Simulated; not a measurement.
Wanted: the native input for a run.

* Task: single point
* Functional: PBE
* Potentials or basis: built-in PAW
* Cutoff: 420 eV (not typed: the program's choice for these potentials)
* k mesh: 8 × 8 × 10
* Occupations: gaussian, width 0.022 eV
* Spin: collinear spin, ferromagnetic start
* Starting moments: [0.0, 2.0, 2.0] μB

Co2As:

```
As Co
1.0
     3.91560    0.00000    0.00000
    -1.95780    3.39101    0.00000
     0.00000    0.00000    2.76050
As Co
1 2
Direct
  0.00000 0.00000 0.50000
  0.33333 0.66667 0.50000
  0.66667 0.33333 0.00000
```

The cell comes from a database or a generator and needn't be the stable form of this composition.

One way to write it, as run:

input.yaml

```yaml
crystal:
  lattice:
    - [3.9156008045, 0.0, 0.0]
    - [-1.9578004022, 3.3910097678, 0.0]
    - [0.0, 0.0, 2.760496]
  atoms:
    - { symbol: As, position: [0.0, 0.0, 0.5] }
    - { symbol: Co, position: [0.3333333333, 0.6666666667, 0.5], spin: 2.0 }
    - { symbol: Co, position: [0.6666666667, 0.3333333333, 0.0], spin: 2.0 }
hamiltonian:
  xc: pbe
  pseudopotentials: { kind: paw }
magnetization:
  spin_polarized: true
kpoints:
  mp_grid: { grid: [8, 8, 10] }
scf:
  occupations: { method: gaussian, width: 0.022 }
output:
  forces: true
  stress: true
  eigenvalues: true
  write_density: true
  write_potential: true
  elf: true
  volumetric_format: npy
```

Potentials or basis: built-in PAW.

Run with:

```bash
$ dft run input.yaml --threads 2 --pin off --max-ram 5632MiB --backend cpu --events-out ev --progress --plain --runs-dir out
```

Results of the run:

* Pressure: -0.3 GPa
* Band gap on the k mesh: none (metal or under the smearing width)
* Net moment: 1.64 μB per cell
* Absolute moment: 1.89 μB per cell
* Site moments: As -0.02; Co +0.69, +1.07 μB

It took 32 s on 2 threads of Arm Neoverse V1, on a shared host, peak memory 0.47 GiB.
